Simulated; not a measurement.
The cell comes from COD entry 1523338, which wasn't checked; take it as a given geometry.

MnNi$_{3}$: DFT, PBE, all-electron LAPW, scalar-relativistic.

Command: `dft run input.yaml --threads 1 --pin off --max-ram 6144MiB --backend cpu --events-out ev --progress --plain --runs-dir out` The run took 2.2 min on 1 thread of Intel(R) Xeon(R) Platinum 8488C (Sapphire Rapids), on a shared host, peak memory 0.97 GiB.

```yaml
crystal:
  lattice:
    - [3.593, 0.0, 0.0]
    - [0.0, 3.593, 0.0]
    - [0.0, 0.0, 3.593]
  atoms:
    - { symbol: Mn, position: [0.0, 0.0, 0.0], spin: 4.0 }
    - { symbol: Ni, position: [0.0, 0.5, 0.5], spin: 1.5 }
    - { symbol: Ni, position: [0.5, 0.0, 0.5], spin: 1.5 }
    - { symbol: Ni, position: [0.5, 0.5, 0.0], spin: 1.5 }
magnetization:
  spin_polarized: true
kpoints:
  mp_grid: { grid: [11, 11, 11] }
  band_path:
    path:
      - [0.0, 0.0, 0.0]
      - [0.0, 0.5, 0.0]
      - [0.5, 0.5, 0.0]
      - [0.0, 0.0, 0.0]
      - [0.5, 0.5, 0.5]
      - [0.0, 0.5, 0.0]
      - [0.5, 0.5, 0.5]
      - [0.5, 0.5, 0.0]
    npoints: 14
scf:
  occupations: { method: fermi_dirac, width: 0.05 }
hamiltonian:
  xc: pbe
  pseudopotentials: { kind: all_electron, lapw: { basis_error: 0.001 } }
output:
  forces: true
  stress: true
  eigenvalues: true
  populations: true
  dos: { projected: true, de: 0.2, e_range: [-14, 8] }
```

Output:

```
Mn: projections on atomic orbitals take those of the free atom 1s2 2s2 2p6 3s2 3p6 3d5 4s2, of charge +0.00 (hamiltonian.pseudopotentials.projection_atoms)
Ni: projections on atomic orbitals take those of the free atom 1s2 2s2 2p6 3s2 3p6 3d8 4s2, of charge +0.00 (hamiltonian.pseudopotentials.projection_atoms)
LAPW: plane waves up to 8.807 Å⁻¹, error target 1.0e-3 eV per atom; small_component_spin mean_spin; Mn in spheres of 1.270 Å, 15 of its electrons in bands, Dirac shells []; Ni in spheres of 1.270 Å, 18 of its electrons in bands, Dirac shells []
Engine: dft
Pseudopotentials: kind: all_electron
Pseudopotential: Mn, LAPW, valence charge 15, Koelling and Harmon's equation, gaussian nucleus
Pseudopotential: Ni, LAPW, valence charge 18, Koelling and Harmon's equation, gaussian nucleus
Functional definition: PBE
  parameter kappa = 0.804
  parameter beta = 0.06672455060314922
  exchange = pbe_x(kappa = kappa, mu = beta*pi^2/3)
  correlation = pbe_c(beta = beta)
Crystal: 4 atoms, lattice volume = 46.384 Å³
Basis set: ecut = 295.5172218327163 eV, 515 PW (Γ), exchange–correlation at level 2
Bands: 47, of which v1, the nominal top of the filled ones, is band 35 counted from 1 (34 counted from 0)
Symmetry: 48 space group operations
Space group: Pm-3m (ITA 221), of the structure as read, at distance tolerance 3.6e-5 Å
Magnetic group: BNS 221.92 (UNI 1594), of the structure as read, at distance tolerance 3.6e-5 Å
k-points: 56 of 1331
Non-local potential: Mn, projectors of the file, none
Non-local potential: Ni, projectors of the file, none
Initial density: superposition of atomic densities (chi_scale 0.1, normalization cell)
Starting moments: Σ|m| = 8.5 μB on 4 of 4 sites
Initial wavefunctions: plane waves of lowest kinetic energy (no species holds an atomic orbital)
Functional: x = pbe(κ = 0.804, μ = 0.2195149727645171), c = pbe(β = 0.06672455060314922)
iter 1 solved again at ethr=1.94e-4 eV; its pass at ethr=1.00e-1 eV (dr2=1.34e-1 eV) is discarded
SCF iter   1: F=—  HF=-155677.165213 eV  |F-HF|=—  |Δ(HF+E_count)|=         —  Δρ=4.12e-2 (↑3.84e-2 ↓4.12e-2)  dr2=1.33e-1  dr2_m=6.55e-1  M=5.188 μB ∫|m|=5.418 μB  β_m=0.30  ethr=1.94e-4  ⟨swp⟩=2.9  Hψ=37163  notcnv=0
Mixer restart at iter 1: flushing history
preconditioner: auto → Kerker (q_TF=auto, 2.915 Å⁻¹)  [metal: Δε(μ)=0.001 eV  Ē_g=9.831 eV  σ=0.050 eV  W_gap=0.01  n_scr=18 (ndim 8)  ℏωp=33.2 eV  f_vac=0.000  D(μ)=4.21/eV (n_scr^D=56)]
spin=Collinear: Kerker preconditioning applied to the charge; magnetization (m = ρ↑ − ρ↓) channel mixes plain (no charge-response kernel on spin).
SCF iter   2: F=—  HF=-155677.145371 eV  |F-HF|=—  |Δ(HF+E_count)|=   1.98e-2  Δρ=2.79e-2 (↑2.69e-2 ↓2.79e-2)  dr2=1.91e-2  dr2_m=3.15e-1  M=5.218 μB ∫|m|=5.508 μB  β_m=0.59  ethr=1.93e-4  ⟨swp⟩=2.0  Hψ=15553  notcnv=0
SCF iter   3: F=—  HF=-155677.405496 eV  |F-HF|=—  |Δ(HF+E_count)|=   2.60e-1  Δρ=1.85e-2 (↑1.66e-2 ↓1.85e-2)  dr2=5.58e-1  dr2_m=6.53e-2  M=4.469 μB ∫|m|=4.878 μB  β_m=0.45  ethr=2.77e-5  ⟨swp⟩=3.0  Hψ=17929  notcnv=0
iter 4 solved again at ethr=2.03e-6 eV; its pass at ethr=2.77e-5 eV (dr2=1.40e-3 eV) is discarded
SCF iter   4: F=—  HF=-155677.151806 eV  |F-HF|=—  |Δ(HF+E_count)|=   2.54e-1  Δρ=1.60e-3 (↑1.29e-3 ↓1.60e-3)  dr2=1.40e-3  dr2_m=5.38e-4  M=4.894 μB ∫|m|=5.354 μB  β_m=0.40  ethr=2.03e-6  ⟨swp⟩=2.0  Hψ=27948  notcnv=0
SCF iter   5: F=—  HF=-155677.153143 eV  |F-HF|=—  |Δ(HF+E_count)|=         —  Δρ=1.03e-3 (↑8.36e-4 ↓1.03e-3)  dr2=2.11e-3  dr2_m=7.98e-5  M=4.897 μB ∫|m|=5.356 μB  β_m=0.47  ethr=2.03e-6  ⟨swp⟩=2.0  Hψ=14417  notcnv=0
the basis was enlarged: its passes take 2.3 MiB over the memory plan, 2 of 2 planned eigensolver slots
SCF iter   6: F=—  HF=-155677.153425 eV  |F-HF|=—  |Δ(HF+E_count)|=   2.82e-4  Δρ=7.53e-4 (↑6.12e-4 ↓7.53e-4)  dr2=1.36e-3  dr2_m=1.15e-5  M=4.899 μB ∫|m|=5.360 μB  β_m=0.73  ethr=2.03e-6  ⟨swp⟩=2.0  Hψ=14417  notcnv=0
SCF iter   7: F=—  HF=-155677.153854 eV  |F-HF|=—  |Δ(HF+E_count)|=   4.29e-4  Δρ=2.57e-4 (↑2.57e-4 ↓1.48e-4)  dr2=1.52e-4  dr2_m=1.90e-6  M=4.904 μB ∫|m|=5.374 μB  β_m=0.87  ethr=1.98e-6  ⟨swp⟩=2.0  Hψ=14417  notcnv=0
SCF iter   8: F=—  HF=-155677.153852 eV  |F-HF|=—  |Δ(HF+E_count)|=   2.34e-6  Δρ=8.84e-5 (↑8.84e-5 ↓6.20e-5)  dr2=1.11e-5  dr2_m=1.28e-6  M=4.909 μB ∫|m|=5.380 μB  β_m=0.91  ethr=2.20e-7  ⟨swp⟩=2.0  Hψ=14406  notcnv=0
SCF iter   9: F=—  HF=-155677.153846 eV  |F-HF|=—  |Δ(HF+E_count)|=   5.32e-6  Δρ=9.85e-6 (↑9.85e-6 ↓9.42e-6)  dr2=2.05e-7  dr2_m=7.95e-9  M=4.910 μB ∫|m|=5.382 μB  β_m=0.96  ethr=1.60e-8  ⟨swp⟩=2.0  Hψ=14406  notcnv=0
SCF iter  10: F=—  HF=-155677.153846 eV  |F-HF|=—  |Δ(HF+E_count)|=   7.43e-8  Δρ=3.23e-6 (↑2.54e-6 ↓3.23e-6)  dr2=1.44e-8  dr2_m=2.93e-10  M=4.911 μB ∫|m|=5.383 μB  β_m=0.98  ethr=2.97e-10  ⟨swp⟩=2.0  Hψ=14410  notcnv=0
SCF iter  11: F=-155677.153846 eV  HF=-155677.153846 eV  |F-HF|=8.40e-8  |Δ(HF+E_count)|=   6.11e-9  Δρ=2.90e-6 (↑2.38e-6 ↓2.90e-6)  dr2=2.51e-8  dr2_m=4.44e-10  M=4.910 μB ∫|m|=5.382 μB  ethr=2.09e-11  ⟨swp⟩=2.0  Hψ=14406  notcnv=0
SCF 1 converged in 11 iterations: F = -155677.153846 eV  dr2 = 2.51e-8
NSCF: frozen V_eff on 99 k-points
SCF converged after 11 iterations
Magnetization: 4.9105 μB (36.9552 up, 32.0448 down)
Absolute magnetization: 5.3825 μB (∫|ρ↑−ρ↓|)
Spin contamination: 0.1764 ħ² per cell (⟨S²⟩ above its minimum at these occupations)
Per-site moments (μB) at R_I (Å): [(3.302480349721181, 1.270317313472428), (0.5576193879076659, 1.270317313472428), (0.5576193879076659, 1.270317313472428), (0.5576193879076659, 1.270317313472428)]
Free energy (F): -155677.153846 eV
Harris-Foulkes:  -155677.153846 eV  (|F-HF|=8.40e-8)
Internal energy: -155677.122898 eV  (E = F + TS)
E sigma→0 (E₀):  -155677.138372 eV
Entropy (-TS):   -0.030948 eV (-7.737 meV/atom)
Fermi energy:    17.415139 eV
--- Per-component energies (eV) ---
  E_band       = -1081.918198
  E_kinetic    = 158062.277449
  E_xc         = -6616.590884
  E_electrostatic = -307122.809463  (all electrons and nuclei)
  E_smearing   = -0.030948  (= −TS)
  E_closure    = 0.000000  (closes the sum)
  E_atoms      = -155646.004031  (free atoms, spherical and without spin; not in F)
  Σ components = -155677.153846   (vs F -155677.153846, Δ=0.00e0)
  Basis errors (estimates in eV, not in F): energy 2.4e-4 per atom: plane waves 2.0e-4 (9.8e-5 summed), levels above the bands 5.6e-121, relativity 5.4e-9, radial functions 4.2e-5, core shells 8.9e-9; eigenvalues (radial functions only) 7.3e-7; not estimated: angular momenta, meshes, grids; target (lapw.basis_error) 1.0e-3; muffin-tin radii Mn 1.270 Å, Ni 1.270 Å
--- Forces (eV/Å), atoms counted from 1 ---
  atom   1  Mn    -0.00000000     0.00000000     0.00000000
  atom   2  Ni     0.00000000     0.00000000    -0.00000000
  atom   3  Ni     0.00000000     0.00000000     0.00000000
  atom   4  Ni    -0.00000000    -0.00000000     0.00000000
  max |Σ_I F_I| component: 5.96e-31 eV/Å
--- Stress (GPa, compression-positive) ---
       -3.871996      -0.000000       0.000000
       -0.000000      -3.871996       0.000000
        0.000000       0.000000      -3.871996
  P = ⅓ Tr σ = -3.8720 GPa (-38.720 kbar)
--- Band table (eV; the first three rows and the last of 112) ---
  k-point 0 ↑: bands = ["-86.0332", "-86.0083", "-86.0083", "-63.1031", "-46.4591", "-46.4591", "-46.4591", "-46.3869", "-46.3869", "-46.3869", "-46.3433", "-46.3433", "-46.3433", "-31.8394", "-31.8394", "-31.8394", "8.7964", "12.7102", "12.7102", "13.2781", "13.4252", "13.4252", "13.4252", "15.2189", "15.2189", "15.2189", "16.3225", "16.3225", "16.8051", "16.9576", "16.9576", "16.9576", "17.1767", "17.1767", "17.5235", "17.5235", "17.5235", "19.8351", "19.8351", "19.8351", "26.3510", "26.3510", "26.8575", "31.1612", "31.1612", "31.1612", "32.1240"]
  k-point 1 ↑: bands = ["-86.0328", "-86.0087", "-86.0083", "-63.1031", "-46.4578", "-46.4578", "-46.4569", "-46.3872", "-46.3872", "-46.3870", "-46.3457", "-46.3442", "-46.3442", "-31.8400", "-31.8394", "-31.8394", "8.9010", "12.7413", "12.7643", "13.3148", "13.4585", "13.4620", "13.4620", "15.1793", "15.2492", "15.2492", "16.2859", "16.3366", "16.7712", "16.8058", "16.8058", "16.9577", "17.1289", "17.1463", "17.3556", "17.3556", "17.5232", "19.3119", "20.1841", "20.1841", "26.3752", "26.6137", "27.3118", "30.8186", "30.8704", "30.8704", "31.7701"]
  k-point 2 ↑: bands = ["-86.0315", "-86.0100", "-86.0083", "-63.1031", "-46.4540", "-46.4540", "-46.4502", "-46.3883", "-46.3883", "-46.3872", "-46.3527", "-46.3469", "-46.3469", "-31.8417", "-31.8395", "-31.8395", "9.2110", "12.8030", "12.9176", "13.4252", "13.5563", "13.5725", "13.5725", "15.0646", "15.3395", "15.3395", "16.1806", "16.3667", "16.3667", "16.3777", "16.6657", "16.9579", "16.9899", "17.0671", "17.0862", "17.0862", "17.5223", "18.1883", "20.9896", "20.9896", "26.4522", "26.7328", "28.9139", "29.8049", "29.8049", "30.0260", "30.9576"]
  k-point 55 ↓: bands = ["-85.2445", "-85.2440", "-85.2440", "-59.5130", "-45.7183", "-45.7141", "-45.7141", "-45.7139", "-45.6133", "-45.6133", "-45.6130", "-45.5684", "-45.5684", "-28.3307", "-28.3306", "-28.3306", "13.3568", "13.4508", "13.4508", "13.5908", "15.8194", "15.8194", "15.8694", "15.9463", "16.0466", "16.0466", "16.3125", "16.3125", "16.8456", "17.0248", "17.0248", "17.2365", "17.6719", "17.9579", "17.9579", "19.0231", "19.0231", "19.2598", "19.8363", "19.8363", "24.1281", "24.1281", "24.3122", "24.9116", "37.9493", "37.9493", "38.1132"]
--- Löwdin populations: 4 sites ---
  site symbol       q [e]    m [muB]
     0     Mn     24.7562     3.4353
     1     Ni     27.7905     0.5435
     2     Ni     27.7905     0.5435
     3     Ni     27.7905     0.5435
  spilling = 0.008004 (of n_electrons = 109.000000)
```

populations.tsv:

```
# site	symbol	l	j	q_up	q_dn
# orbitals = lowdin
# n_electrons = 109.000000
# spilling = 0.008004
# projection_atom_Mn: 1s2 2s2 2p6 3s2 3p6 3d5 4s2
# projection_atom_Ni: 1s2 2s2 2p6 3s2 3p6 3d8 4s2
0	Mn	0_1S	-	0.999994	0.999995
0	Mn	0_2S	-	0.999685	0.999715
0	Mn	0_3S	-	0.991760	0.992709
0	Mn	0_4S	-	0.492340	0.508674
0	Mn	1_2P	-	2.999996	2.999996
0	Mn	1_3P	-	2.998782	2.998666
0	Mn	2_3D	-	4.613188	1.160727
1	Ni	0_1S	-	0.999996	0.999996
1	Ni	0_2S	-	0.999774	0.999769
1	Ni	0_3S	-	0.994413	0.994335
1	Ni	0_4S	-	0.466348	0.512958
1	Ni	1_2P	-	2.999998	2.999998
1	Ni	1_3P	-	2.999367	2.999195
1	Ni	2_3D	-	4.707078	4.117237
2	Ni	0_1S	-	0.999996	0.999996
2	Ni	0_2S	-	0.999774	0.999769
2	Ni	0_3S	-	0.994413	0.994335
2	Ni	0_4S	-	0.466348	0.512958
2	Ni	1_2P	-	2.999998	2.999998
2	Ni	1_3P	-	2.999367	2.999195
2	Ni	2_3D	-	4.707078	4.117237
3	Ni	0_1S	-	0.999996	0.999996
3	Ni	0_2S	-	0.999774	0.999769
3	Ni	0_3S	-	0.994413	0.994335
3	Ni	0_4S	-	0.466348	0.512958
3	Ni	1_2P	-	2.999998	2.999998
3	Ni	1_3P	-	2.999367	2.999195
3	Ni	2_3D	-	4.707078	4.117237
```

The magnetic state is the one reached from the start moments; no search over orders was made, so it needn't be the ground state.
